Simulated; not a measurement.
# Al2Se3: a short molecular-dynamics run

A trajectory of Al2Se3, a database structure with 10 atoms that was not relaxed first: 40 steps of 1 fs under a Nosé-Hoover thermostat at 300 K.

Program: an electronic-structure code. Level of theory: DFT PBE, plane waves, PAW, scalar-relativistic, no spin polarisation. These are calculated values, not measurements.

## Step 1: The starting structure

The cell holds 10 atoms (Al4Se6): a = 6.671 Å, b = 6.681 Å, c = 7.256 Å, α = 63.41°, β = 90.00°, γ = 119.95°.

Coordinates:

```cif
data_structure
_symmetry_space_group_name_H-M 'P 1'
_symmetry_Int_Tables_number 1
_cell_length_a 6.6713
_cell_length_b 6.6813
_cell_length_c 7.2562
_cell_angle_alpha 63.413
_cell_angle_beta 90.000
_cell_angle_gamma 119.950
_cell_volume 239.96
loop_
_atom_site_label
_atom_site_type_symbol
_atom_site_fract_x
_atom_site_fract_y
_atom_site_fract_z
_atom_site_occupancy
Se1 Se 0.75000 0.33340 0.00000 1
Se2 Se 0.58340 0.33340 0.50000 1
Se3 Se 0.08330 0.00000 0.00000 1
Se4 Se 0.91670 0.00000 0.50000 1
Se5 Se 0.41660 0.66660 0.00000 1
Se6 Se 0.25000 0.66660 0.50000 1
Al1 Al 0.45830 0.08320 0.87500 1
Al2 Al 0.62490 0.08320 0.37500 1
Al3 Al 0.12500 0.41660 0.87500 1
Al4 Al 0.29160 0.41660 0.37500 1
```

## Step 2: Dynamics

Contents of input.yaml:

```yaml
crystal:
  lattice:
    - [0.0, 6.671308, 0.0]
    - [5.78907, -3.335654, 0.0]
    - [3.748046, 0.0, -6.213218]
  atoms:
    - { symbol: Se, position: [0.75, 0.3334, 0.0] }
    - { symbol: Se, position: [0.5834, 0.3334, 0.5] }
    - { symbol: Se, position: [0.0833, 0.0, 0.0] }
    - { symbol: Se, position: [0.9167, 0.0, 0.5] }
    - { symbol: Se, position: [0.4166, 0.6666, 0.0] }
    - { symbol: Se, position: [0.25, 0.6666, 0.5] }
    - { symbol: Al, position: [0.4583, 0.0832, 0.875] }
    - { symbol: Al, position: [0.6249, 0.0832, 0.375] }
    - { symbol: Al, position: [0.125, 0.4166, 0.875] }
    - { symbol: Al, position: [0.2916, 0.4166, 0.375] }
kpoints:
  mp_grid: { grid: [2, 2, 2] }
magnetization:
  spin_polarized: false
scf:
  occupations: { method: gaussian, width: 0.1 }
  mixing: { algorithm: anderson, beta: 0.7 }
  initial_density: { chi_scale: 0.0 }
hamiltonian:
  pseudopotentials: { kind: paw }
  xc: pbe
basis:
  ecutwfc: 420
md:
  timestep: 1.0
  n_steps: 40
  ensemble: nvt_nose_hoover
  temperature: 300.0
  initial_velocities: maxwell_boltzmann
  seed: 532349
```

Launch:

```sh
$ dft run input.yaml --threads 2 --pin off --max-ram 2560MiB --backend cpu --events-out ev --progress --plain --runs-dir out
```

What it wrote, shortened:

```text
Warning: md: disabling space-group detection — thermal motion breaks the input geometry's symmetry, so no spatial operation reduces the k-mesh or symmetrises the density; time reversal is kept, so that k and −k are solved as one point where they differ and the mesh holds both, and exact [...]
Warning: RAYON_NUM_THREADS=2 ignored (pool sized by the plan → 2); use --threads N
[...]
Pseudopotentials: kind: paw
Pseudopotential: Se, paw, valence charge 16, recommended cutoff 420 eV (normal), Se.paw
Pseudopotential: Al, paw, valence charge 3, recommended cutoff 420 eV (normal), Al.paw
Functional definition: PBE
[...]
Crystal: 10 atoms, lattice volume = 239.959 Å³
Basis set: ecut = 420 eV, 4703 PW (Γ), exchange–correlation on 90×90×100 points (8 copies of the dense FFT grid, shifted against one another)
Bands: 65, of which v1, the nominal top of the filled ones, is band 54 counted from 1 (53 counted from 0)
Symmetry: 1 space group operations
k-points: 8
[...]
SCF iter   1: F=—  HF=-34973.293885 eV  |F-HF|=—  |Δ(HF+E_count)|=         —  Δρ=3.72e-2  dr2=4.74e0  ethr=3.10e-3  ⟨swp⟩=6.9  Hψ=2057  notcnv=0
[...]
md step     0: t =     0.00 fs  T =   300.0 K  F+E_penalty+E_count = -34972.03426241 eV  E_kin = 0.349002 eV  conserved = -34971.68526041 eV  (11 SCF iters)
[...]
md step     1: t =     1.00 fs  T =   299.2 K  F+E_penalty+E_count = -34972.03330398 eV  E_kin = 0.348050 eV  conserved = -34971.68525391 eV  (6 SCF iters)
[...]
SCF iter   1: F=—  HF=-34972.034769 eV  |F-HF|=—  |Δ(HF+E_count)|=         —  Δρ=2.49e-4  dr2=2.11e-4  ethr=1.14e-7  ⟨swp⟩=3.0  Hψ=2293  notcnv=0
```

## Step 3: More of the same log

The log, continued, shortened:

```text
[...]
SCF iter   2: F=—  HF=-34972.034720 eV  |F-HF|=—  |Δ(HF+E_count)|=   4.92e-5  Δρ=9.22e-5  dr2=2.23e-5  ethr=1.14e-7  ⟨swp⟩=2.0  Hψ=676  notcnv=0  κ⁻¹=1.0e0(r=1)
[...]
md step     2: t =     2.00 fs  T =   300.3 K  F+E_penalty+E_count = -34972.03461036 eV  E_kin = 0.349361 eV  conserved = -34971.68524966 eV  (6 SCF iters)
[...]
md step    11: t =    11.00 fs  T =   393.6 K  F+E_penalty+E_count = -34972.14345086 eV  E_kin = 0.457874 eV  conserved = -34971.68534961 eV  (2 SCF iters)
[...]
md step    20: t =    20.00 fs  T =   518.6 K  F+E_penalty+E_count = -34972.29237692 eV  E_kin = 0.603326 eV  conserved = -34971.68557969 eV  (6 SCF iters)
[...]
md step    29: t =    29.00 fs  T =   482.5 K  F+E_penalty+E_count = -34972.26031003 eV  E_kin = 0.561300 eV  conserved = -34971.68542752 eV  (3 SCF iters)
[...]
Stability not checked: this state was not tested for a lower state beside it, because the mixer in use, unlike msr1, does not test its closes by its own steps (another_mixer; see scf.mixing.algorithm and scf.lower_state_search)
Free energy (F): -34972.246305 eV
[...]
E sigma→0 (E₀):  -34972.246305 eV
Fermi energy:    7.295574 eV
[...]
--- Forces (eV/Å), atoms counted from 1 ---
  atom   1  Se    -0.29152824     0.00628561    -0.17528079
  atom   2  Se    -0.46554929    -0.34893805     0.33505476
  atom   3  Se    -1.51836517    -0.39283758    -1.01454147
  atom   4  Se    -0.96387573     0.66679312    -0.79939909
  atom   5  Se     0.65264100     0.28026482    -0.42167787
  atom   6  Se    -0.41222951    -0.19892463     0.02037829
  atom   7  Al     0.07691459     1.26483558     0.58923852
  atom   8  Al     0.39156952    -1.30374059     0.45891620
[...]
--- MD trajectory: 40 steps, t = 0.0 → 40.0 fs ---
  final state: T = 455.2 K   F+E_penalty+E_count = -34972.24630469 eV   E_kin = 0.529558 eV
  conserved energy: peak-to-peak 3.866e-4 eV (3.866e-5 eV/atom) over 40.0 fs
```

Run time: 2.4 min. Hardware: 2 threads of Arm Neoverse N1, shared host; peak memory 0.62 GiB.

## Step 4: What the atoms did

The trajectory, every 2 steps (energies from step 0); msd is the mean square displacement from the start, the centre of mass held:

```
time (fs)  T (K)  potential energy change (meV/atom)  conserved energy change (meV/atom)  msd Al (Å²)  msd Se (Å²)
      0.0    300                                 0.0                                0.00        0.000        0.000
      2.0    300                                 0.0                                0.00        0.000        0.000
      4.0    309                                -1.0                                0.00        0.000        0.000
      6.0    325                                -2.9                                0.00        0.001        0.000
      8.0    348                                -5.6                                0.00        0.001        0.001
     10.0    377                                -9.0                               -0.01        0.002        0.001
     12.0    410                               -12.9                               -0.01        0.003        0.001
     14.0    444                               -16.8                               -0.02        0.005        0.002
     16.0    475                               -20.5                               -0.02        0.007        0.002
     18.0    501                               -23.6                               -0.03        0.009        0.003
     20.0    519                               -25.8                               -0.03        0.013        0.004
     22.0    526                               -26.9                               -0.03        0.016        0.004
     24.0    524                               -26.8                               -0.03        0.020        0.005
     26.0    512                               -25.6                               -0.03        0.024        0.006
     28.0    493                               -23.7                               -0.02        0.028        0.007
     30.0    472                               -21.5                               -0.01        0.032        0.008
     32.0    452                               -19.5                               -0.01        0.036        0.009
     34.0    438                               -18.1                                0.00        0.040        0.011
     36.0    432                               -17.8                                0.00        0.043        0.012
     38.0    438                               -18.9                                0.01        0.045        0.013
     40.0    455                               -21.2                                0.00        0.046        0.015
```

time (fs), T (K) and a bar:
```
      0.0        300 
      2.0        300 
      3.0        303 
      5.0        316 ##
      7.0        336 #####
      9.0        362 ########
     10.0        377 ##########
     12.0        410 ###############
     14.0        444 ###################
     16.0        475 #######################
     17.0        489 #########################
     19.0        511 ############################
     21.0        524 ##############################
     23.0        526 ##############################
     24.0        524 ##############################
     26.0        512 ############################
     28.0        493 ##########################
     30.0        472 #######################
     31.0        461 #####################
     33.0        444 ###################
     35.0        434 ##################
     37.0        434 ##################
     38.0        438 ##################
     40.0        455 #####################
```

## Step 5: Snapshots as a file

Positions (Å) and forces (eV/Å):

```xyz
10
Lattice="0.000 6.671 0.000 5.789 -3.336 0.000 3.748 0.000 -6.213" Properties=species:S:1:pos:R:3:forces:R:3 pbc="T T T" time_fs=5.0 T=316 dE=-0.0183
Se    1.938    3.892    0.000    0.605   -0.492    0.981
Se    3.821    2.786   -3.122    0.448    0.425    1.225
Se   -0.009    0.545    0.011    0.090    0.224   -0.041
Se    1.867    6.121   -3.106    0.097   -0.158   -0.043
Se    3.841    0.552   -0.002    0.726    0.898    0.625
Se    5.747   -0.555   -3.110    0.329   -0.843    0.710
Al    3.764    2.782   -5.429   -0.214   -1.223   -0.856
Al    1.882    3.901   -2.314    0.087    1.121   -0.849
Al    5.687   -0.535   -5.436   -1.190    0.595   -0.798
Al    3.809    0.529   -2.327   -0.978   -0.547   -0.953
10
Lattice="0.000 6.671 0.000 5.789 -3.336 0.000 3.748 0.000 -6.213" Properties=species:S:1:pos:R:3:forces:R:3 pbc="T T T" time_fs=10.0 T=377 dE=-0.0903
Se    1.947    3.892    0.004    0.517   -0.393    1.030
Se    3.840    2.793   -3.135    0.244    0.275    1.482
Se   -0.018    0.536    0.021   -0.082    0.286   -0.136
Se    1.860    6.126   -3.105   -0.064   -0.156   -0.139
Se    3.826    0.550   -0.002    0.969    0.916    0.512
Se    5.761   -0.557   -3.112    0.210   -0.807    0.691
Al    3.766    2.773   -5.429   -0.262   -1.081   -0.947
Al    1.878    3.921   -2.306    0.266    0.896   -0.922
Al    5.673   -0.510   -5.442   -1.107    0.263   -0.647
Al    3.792    0.497   -2.332   -0.692   -0.200   -0.925
10
Lattice="0.000 6.671 0.000 5.789 -3.336 0.000 3.748 0.000 -6.213" Properties=species:S:1:pos:R:3:forces:R:3 pbc="T T T" time_fs=15.0 T=460 dE=-0.1874
Se    1.958    3.890    0.010    0.400   -0.289    0.954
Se    3.860    2.801   -3.142    0.062    0.134    1.550
Se   -0.027    0.527    0.032   -0.375    0.300   -0.300
Se    1.852    6.131   -3.104   -0.326   -0.101   -0.306
Se    3.814    0.552   -0.001    1.118    0.884    0.329
Se    5.777   -0.562   -3.111    0.075   -0.736    0.600
Al    3.765    2.754   -5.437   -0.273   -0.811   -0.872
Al    1.876    3.948   -2.306    0.388    0.557   -0.829
Al    5.649   -0.482   -5.454   -0.813   -0.106   -0.390
Al    3.769    0.463   -2.346   -0.255    0.168   -0.735
10
Lattice="0.000 6.671 0.000 5.789 -3.336 0.000 3.748 0.000 -6.213" Properties=species:S:1:pos:R:3:forces:R:3 pbc="T T T" time_fs=20.0 T=519 dE=-0.2581
Se    1.970    3.887    0.019    0.258   -0.187    0.770
Se    3.879    2.809   -3.145   -0.099    0.002    1.433
Se   -0.037    0.519    0.041   -0.775    0.265   -0.523
Se    1.844    6.135   -3.105   -0.664    0.010   -0.526
Se    3.805    0.556    0.002    1.153    0.796    0.116
Se    5.792   -0.568   -3.109   -0.066   -0.636    0.464
Al    3.761    2.729   -5.453   -0.246   -0.418   -0.638
Al    1.878    3.981   -2.313    0.455    0.112   -0.594
Al    5.618   -0.455   -5.470   -0.304   -0.487   -0.071
Al    3.743    0.431   -2.366    0.288    0.542   -0.430
10
Lattice="0.000 6.671 0.000 5.789 -3.336 0.000 3.748 0.000 -6.213" Properties=species:S:1:pos:R:3:forces:R:3 pbc="T T T" time_fs=25.0 T=519 dE=-0.2630
Se    1.983    3.884    0.031    0.101   -0.094    0.520
Se    3.898    2.817   -3.144   -0.239   -0.119    1.185
Se   -0.049    0.512    0.049   -1.220    0.175   -0.769
Se    1.834    6.139   -3.107   -1.003    0.178   -0.752
Se    3.799    0.562    0.005    1.088    0.667   -0.084
Se    5.808   -0.577   -3.105   -0.199   -0.518    0.315
Al    3.756    2.699   -5.474   -0.187    0.071   -0.301
Al    1.884    4.014   -2.325    0.480   -0.398   -0.275
Al    5.584   -0.432   -5.486    0.343   -0.842    0.248
Al    3.721    0.404   -2.390    0.836    0.883   -0.088
10
Lattice="0.000 6.671 0.000 5.789 -3.336 0.000 3.748 0.000 -6.213" Properties=species:S:1:pos:R:3:forces:R:3 pbc="T T T" time_fs=30.0 T=472 dE=-0.2149
Se    1.996    3.881    0.044   -0.055   -0.024    0.257
Se    3.917    2.825   -3.139   -0.353   -0.224    0.883
Se   -0.065    0.505    0.054   -1.583    0.020   -0.977
Se    1.820    6.144   -3.111   -1.227    0.384   -0.915
Se    3.797    0.571    0.007    0.958    0.521   -0.244
Se    5.822   -0.587   -3.100   -0.306   -0.397    0.183
Al    3.748    2.671   -5.498   -0.105    0.587    0.062
Al    1.894    4.044   -2.340    0.475   -0.884    0.051
Al    5.554   -0.417   -5.500    0.956   -1.110    0.498
Al    3.706    0.385   -2.414    1.240    1.127    0.203
10
Lattice="0.000 6.671 0.000 5.789 -3.336 0.000 3.748 0.000 -6.213" Properties=species:S:1:pos:R:3:forces:R:3 pbc="T T T" time_fs=35.0 T=434 dE=-0.1781
Se    2.009    3.877    0.058   -0.190    0.013    0.019
Se    3.934    2.832   -3.131   -0.431   -0.303    0.588
Se   -0.086    0.499    0.056   -1.711   -0.189   -1.074
Se    1.804    6.150   -3.119   -1.226    0.575   -0.941
Se    3.798    0.581    0.009    0.804    0.387   -0.356
Se    5.836   -0.598   -3.094   -0.378   -0.287    0.083
Al    3.740    2.648   -5.522   -0.012    1.024    0.375
Al    1.908    4.065   -2.354    0.447   -1.221    0.311
Al    5.532   -0.412   -5.509    1.331   -1.216    0.619
Al    3.701    0.376   -2.437    1.367    1.218    0.376
10
Lattice="0.000 6.671 0.000 5.789 -3.336 0.000 3.748 0.000 -6.213" Properties=species:S:1:pos:R:3:forces:R:3 pbc="T T T" time_fs=40.0 T=455 dE=-0.2120
Se    2.021    3.874    0.072   -0.292    0.006   -0.175
Se    3.950    2.838   -3.122   -0.466   -0.349    0.335
Se   -0.112    0.491    0.055   -1.518   -0.393   -1.015
Se    1.783    6.158   -3.129   -0.964    0.667   -0.799
Se    3.801    0.592    0.010    0.653    0.280   -0.422
Se    5.848   -0.610   -3.089   -0.412   -0.199    0.020
Al    3.732    2.634   -5.542    0.077    1.265    0.589
Al    1.926    4.076   -2.366    0.392   -1.304    0.459
Al    5.522   -0.417   -5.513    1.350   -1.116    0.589
Al    3.709    0.378   -2.456    1.181    1.143    0.419
```

## Step 6: Results

| quantity | value |
| --- | --- |
| length | 40 steps of 1 fs |
| temperature, first and last step | 300 and 455 K |
| temperature, second half | mean 478 K, from 432 to 526 K |
| potential energy, second half | -22 meV/atom from the start |
| largest change of the conserved energy | 0.03 meV/atom |
| mean square displacement, second half | Al 0.031, Se 0.009 Å² |

What this shows: Against a set 300 K the second half averages 478 K, going from 519 to 455 K over that half; the potential energy of that half lies 22 meV/atom under the start, so the atoms have moved to lower-lying arrangements, and the energy set free heats the cell. The conserved energy strays from its start by at most 0.03 meV/atom, under 0.1 % of the mean kinetic energy, so a step of 1 fs is short enough over this time. No atom gets farther than 0.24 Å from its start, with the drift of the whole removed, against a typical distance of 2.3 Å between sites at the start. Settings off the usual here: scf.mixing.algorithm, scf.mixing.beta, kpoints.mp_grid.grid, scf.initial_density.chi_scale; they were drawn at random, not all are sound, and the numbers needn't be the system's own. Averages from a run of 40 fs with 10 atoms are rough. The k-mesh is coarse.
